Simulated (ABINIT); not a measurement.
# MoAs2 (P1) in ABINIT: single point with PBE

Aim: the single point of MoAs2 with PBE.

Program: ABINIT 10.8.3 (patched build). These are calculated values, not measurements. Logs are shortened: lines on timing, memory, paths and dates and some standing lists are left out, and cuts for length are marked. The log counts tension as positive stress, the text compression.

## Step 1: The cell of the first run

The typed cell holds 6 atoms: a = 4.830 Å, b = 4.830 Å, c = 7.749 Å, α = 117.41°, β = 117.41°, γ = 40.26°.

The cell is a database's computed one.

## Step 2: Single point, PBE (atoms moved at random, drawn with an rms of 0.05 Å)

run.abi

```
# Pseudopotentials
pp_dirpath "./"
pseudos "Mo.GGA_PBE-JTH.xml, As.GGA_PBE-JTH.xml"

# Structure
acell 3*1.0
rprim
     8.5698609856    -3.1412848521     0.0000000000
     8.5698609856     3.1412848521     0.0000000000
    -7.1795719013     0.0000000000    12.7619642257
ntypat 2
znucl 42 33
natom 6
typat 1 1 2 2 2 2
xred
     0.6620250000     0.6441210000     0.6973110000
     0.3449620000     0.3493560000     0.3028920000
     0.0964030000     0.0907450000     0.3959530000
     0.9056730000     0.9027270000     0.6056460000
     0.3532380000     0.3548470000     0.9707330000
     0.6545520000     0.6231940000     0.0300580000
chkprim 0
chksymtnons 0
tolsym 1.0e-6

# Plane-wave basis
ecut 15.0
pawecutdg 30.0
pawxcdev 0

# k points
kptopt 1
ngkpt 9 9 4
nshiftk 1
shiftk 0.0 0.0 0.0

# Exchange and correlation
ixc 11

# Bands and occupations
nband 53
occopt 3
tsmear 0.05 eV

# SCF cycle
nstep 100
tolvrs 1.0e-9

# Output
iomode 3
prtwf 0
prtden 0
prteig 0
prtebands 0
enunit 1
```

Potentials or basis: JTH PAW PBE v2.0.

Started as:

```sh
$ mpirun --bind-to none -np 4 abinit run.abi > log 2>&1
```

run.abo:

```text
.Version 10.8.3 of ABINIT
 Symmetries : space group P1 (#  1); Bravais aP (primitive triclinic)
================================================================================
 Values of the parameters that define the memory need of the present run
     intxc =       0    ionmov =       0      iscf =      17    lmnmax =      18
     lnmax =       6     mgfft =      54  mpssoang =       3    mqgrid =    3147
     natom =       6  nloc_mem =       2    nspden =       1   nspinor =       1
    nsppol =       1      nsym =       1    n1xccc =       1    ntypat =       2
    occopt =       3   xclevel =       2
       mpw =        1936          nfft =       55296          nkpt =         163
Pmy_natom=         2
 PAW method is used; the additional fine FFT grid is defined by:
   mgfftf=        75    nfftf =    172800
================================================================================
================================================================================

--------------------------------------------------------------------------------
------------- Echo of variables that govern the present computation ------------
--------------------------------------------------------------------------------
 -outvars: echo values of preprocessed input variables --------
            acell      1.0000000000E+00  1.0000000000E+00  1.0000000000E+00 Bohr
              amu      9.59400000E+01  7.49215900E+01
          chkprim           0
      chksymtnons           0
             ecut      1.50000000E+01 Hartree
           enunit           1
                       outvar_i_n : Printing only first  50 k-points.
              ixc          11
                       outvar_i_n : Printing only first  50 k-points.
         kptrlatt        9    0    0      0    9    0      0    0    4
          kptrlen      5.65431273E+01
            natom           6
            nband          53
            ngfft          32      32      54
          ngfftdg          48      48      75
             nkpt         163
            nstep         100
             nsym           1
           ntypat           2
                       prtocc : prtvol=0, do not print more k-points.
           occopt           3
        pawecutdg      3.00000000E+01 Hartree
         pawxcdev           0
           prtden           0
        prtebands           0
           prteig           0
            prtwf           0
            rprim      8.5698609856E+00 -3.1412848521E+00  0.0000000000E+00
                       8.5698609856E+00  3.1412848521E+00  0.0000000000E+00
                      -7.1795719013E+00  0.0000000000E+00  1.2761964226E+01
          spgroup           1
           tolsym      1.00000000E-06
           tolvrs      1.00000000E-09
           tsmear      1.83746611E-03 Hartree
            typat      1  1  2  2  2  2
           useylm           1
                       outvars : Printing only first  50 k-points.
           xangst      3.2740697713E+00 -2.9761753950E-02  4.7091787081E+00
                       1.9979476368E+00  7.3041301863E-03  2.0455328501E+00
                      -6.5561917799E-01 -9.4052727797E-03  2.6740054825E+00
                       5.9000388732E+00 -4.8971250635E-03  4.0901337392E+00
                      -4.7692485282E-01  2.6746348361E-03  6.5556906098E+00
                       5.6803480015E+00 -5.2126289118E-02  2.0299191266E-01
            xcart      6.1870951848E+00 -5.6241563992E-02  8.8990580362E+00
                       3.7755738475E+00  1.3802805640E-02  3.8654968683E+00
                      -1.2389406893E+00 -1.7773389693E-02  5.0531380211E+00
                       1.1149457603E+01 -9.2542251743E-03  7.7292325854E+00
                      -9.0125735448E-01  5.0543273270E-03  1.2388459819E+01
                       1.0734302023E+01 -9.8504410392E-02  3.8359912070E-01
             xred      6.6202500000E-01  6.4412100000E-01  6.9731100000E-01
                       3.4496200000E-01  3.4935600000E-01  3.0289200000E-01
                       9.6403000000E-02  9.0745000000E-02  3.9595300000E-01
                       9.0567300000E-01  9.0272700000E-01  6.0564600000E-01
                       3.5323800000E-01  3.5484700000E-01  9.7073300000E-01
                       6.5455200000E-01  6.2319400000E-01  3.0058000000E-02
            znucl       42.00000   33.00000

================================================================================

 chkinp: Checking input parameters for consistency.

================================================================================
== DATASET  1 ==================================================================

--- !DatasetInfo
iteration_state: {dtset: 1, }
[... 137 lines left out ...]
 reduced coordinates (array xred) for    6 atoms
       0.662025000000      0.644121000000      0.697311000000
       0.344962000000      0.349356000000      0.302892000000
       0.096403000000      0.090745000000      0.395953000000
       0.905673000000      0.902727000000      0.605646000000
       0.353238000000      0.354847000000      0.970733000000
       0.654552000000      0.623194000000      0.030058000000
 rms dE/dt=  1.0187E-01; max dE/dt=  1.3562E-01; dE/dt below (all hartree)
    1       0.043152803752      0.009874869253     -0.239128042404
    2       0.041974938829      0.083440153209      0.135619129320
    3      -0.097533610758     -0.100631263493      0.129606240750
    4       0.046797358080      0.057836180142     -0.065132660911
    5       0.075243969110      0.098671751241     -0.025075224564
    6      -0.109413385653     -0.148827958871      0.064467410613

 cartesian coordinates (angstrom) at end:
    1      3.27406977127860    -0.02976175394992     4.70917870805865
    2      1.99794763680772     0.00730413018632     2.04553285010749
    3     -0.65561917799449    -0.00940527277975     2.67400548247761
    4      5.90003887323532    -0.00489712506347     4.09013373920803
    5     -0.47692485282391     0.00267463483609     6.55569060979950
    6      5.68034800150771    -0.05212628911760     0.20299191265709

 cartesian forces (hartree/bohr) at end:
    1     -0.00308815037690     0.00530062470521     0.01700489958759
    2     -0.00731152221185    -0.00659628251566    -0.01473544745581
    3      0.01156742849880     0.00049681301904    -0.00364345016490
    4     -0.00609904316171    -0.00175329728024     0.00167714131552
    5     -0.01014124304368    -0.00372525472003    -0.00373571675379
    6      0.01507253029535     0.00627739679169     0.00343257347140
 frms,max,avg= 8.3011449E-03 1.7004900E-02  -5.696E-06 -3.758E-06 -7.865E-06 h/b

 cartesian forces (eV/Angstrom) at end:
    1     -0.15879907716588     0.27256908144281     0.87442709461402
    2     -0.37597358878713    -0.33919448484305    -0.75772717388043
    3      0.59482108919616     0.02554715260533    -0.18735374035312
    4     -0.31362540921531    -0.09015817111192     0.08624207395241
    5     -0.52148368443976    -0.19156029970991    -0.19209827911616
    6      0.77506067041191     0.32279672161673     0.17651002478328
 frms,max,avg= 4.2686203E-01 8.7442709E-01  -2.929E-04 -1.932E-04 -4.044E-04 e/A
 length scales=  1.000000000000  1.000000000000  1.000000000000 bohr
              =  0.529177210544  0.529177210544  0.529177210544 angstroms
 Fermi (or HOMO) energy (eV) =  10.15777   Average Vxc (eV)= -11.33569
 Eigenvalues (   eV  ) for nkpt= 163  k points:
 kpt#   1, nband= 53, wtk=  0.00309, kpt=  0.0000  0.0000  0.0000 (reduced coord)
 -51.07758  -51.05325  -26.21613  -26.14967  -26.14607  -26.14020  -26.09308  -26.06711
 -26.06262  -26.05300  -26.05047  -26.02396  -25.91160  -25.89478  -25.88973  -25.88495
 -25.87879  -25.87506  -25.86875  -25.85818  -25.85634  -25.85335  -25.35276  -25.12735
 -25.11829  -25.11572  -25.10215  -25.06955   -4.65707   -2.73296   -0.61265    1.16188
   3.30673    4.29222    4.67024    6.93298    7.21936    7.24950    7.25631    7.58105
   8.13455    8.35543    8.95841    9.73410   10.39301   11.57215   12.15168   12.68633
  12.79303   12.83711   14.13884   14.28375   14.38511
 prteigrs : prtvol=0 or 1, do not print more k-points.

--- !EnergyTerms
iteration_state     : {dtset: 1, }
comment             : Components of total free energy in Hartree
kinetic             :  3.53248253679905E+01
hartree             :  1.41266145071463E+02
xc                  : -1.63913984675842E+01
Ewald energy        : -3.76279653812050E+02
psp_core            :  1.91024916781493E+01
local_psp           : -4.06160227273797E+02
PAW spherical_terms :  9.91811219810961E+00
internal            : -5.93219705237718E+02
'-kT*entropy'       : -6.84626200103175E-04
total_energy        : -5.93220389863918E+02
total_energy_eV     : -1.61423491575785E+04
...

--- !EnergyTermsDC
iteration_state     : {dtset: 1, }
comment             : '"Double-counting" decomposition of free energy'
band_energy         : -5.12797378240285E+01
Ewald energy        : -3.76279653812050E+02
psp_core            :  1.91024916781493E+01
xc_dc               : -1.36369241684518E+02
PAW spherical_terms : -4.83935639890582E+01
internal            : -5.93219705631505E+02
'-kT*entropy'       : -6.84626200103175E-04
total_energy_dc     : -5.93220390257705E+02
total_energy_dc_eV  : -1.61423491682940E+04
...

--- !EnergyTermsWithPAWCore
iteration_state     : {dtset: 1, }
comment             : 'Components of total free energy, including PAW core contributions'
Total energy        : -1.71420029383671E+04
Total energy DC     : -1.71420029387609E+04
Total energy (eV)   : -4.66457662985648E+05
Total energy DC (eV): -4.66457662996363E+05
...

 Cartesian components of stress tensor (hartree/bohr^3)
  sigma(1 1)= -1.47524446E-04  sigma(3 2)=  1.59666574E-05
  sigma(2 2)= -4.62052589E-05  sigma(3 1)= -3.02497075E-05
  sigma(3 3)= -5.38997776E-05  sigma(2 1)=  1.12571553E-05

-Cartesian components of stress tensor (GPa)         [Pressure=  2.4285E+00 GPa]
- sigma(1 1)= -4.34031905E+00  sigma(3 2)=  4.69755279E-01
- sigma(2 2)= -1.35940565E+00  sigma(3 1)= -8.89977122E-01
- sigma(3 3)= -1.58578620E+00  sigma(2 1)=  3.31196943E-01

== END DATASET(S) ==============================================================
================================================================================

 -outvars: echo values of variables after computation  --------
            acell      1.0000000000E+00  1.0000000000E+00  1.0000000000E+00 Bohr
           etotal     -5.9322039026E+02
            fcart     -3.0881503769E-03  5.3006247052E-03  1.7004899588E-02
                      -7.3115222118E-03 -6.5962825157E-03 -1.4735447456E-02
                       1.1567428499E-02  4.9681301904E-04 -3.6434501649E-03
                      -6.0990431617E-03 -1.7532972802E-03  1.6771413155E-03
                      -1.0141243044E-02 -3.7252547200E-03 -3.7357167538E-03
                       1.5072530295E-02  6.2773967917E-03  3.4325734714E-03
            rprim      8.5698609856E+00 -3.1412848521E+00  0.0000000000E+00
                       8.5698609856E+00  3.1412848521E+00  0.0000000000E+00
                      -7.1795719013E+00  0.0000000000E+00  1.2761964226E+01
           strten     -1.4752444605E-04 -4.6205258904E-05 -5.3899777551E-05
                       1.5966657418E-05 -3.0249707547E-05  1.1257155280E-05
           xangst      3.2740697713E+00 -2.9761753950E-02  4.7091787081E+00
                       1.9979476368E+00  7.3041301863E-03  2.0455328501E+00
                      -6.5561917799E-01 -9.4052727797E-03  2.6740054825E+00
                       5.9000388732E+00 -4.8971250635E-03  4.0901337392E+00
                      -4.7692485282E-01  2.6746348361E-03  6.5556906098E+00
                       5.6803480015E+00 -5.2126289118E-02  2.0299191266E-01
             xred      6.6202500000E-01  6.4412100000E-01  6.9731100000E-01
                       3.4496200000E-01  3.4935600000E-01  3.0289200000E-01
                       9.6403000000E-02  9.0745000000E-02  3.9595300000E-01
                       9.0567300000E-01  9.0272700000E-01  6.0564600000E-01
                       3.5323800000E-01  3.5484700000E-01  9.7073300000E-01
                       6.5455200000E-01  6.2319400000E-01  3.0058000000E-02
 Calculation completed.
```

Wall time 6.7 min (4 MPI ranks of Arm Neoverse V1, shared host); peak memory 0.84 GiB.

What came out:

```
Free energy                                           : -16142.3492 eV
Pressure                                              : 2.4 GPa
Largest force                                         : 0.930 eV/Å
Band gap on the k mesh                                : none (metal or under the smearing width)
Valence electrons inside the program's atomic spheres : Mo 11.31; As 12.67, 12.66, 12.69
```

Forces on the atoms (eV/Å):
```
Mo  -0.159  0.273  0.874
Mo  -0.376 -0.339 -0.758
As   0.595  0.026 -0.187
As  -0.314 -0.090  0.086
As  -0.521 -0.192 -0.192
As   0.775  0.323  0.177
```
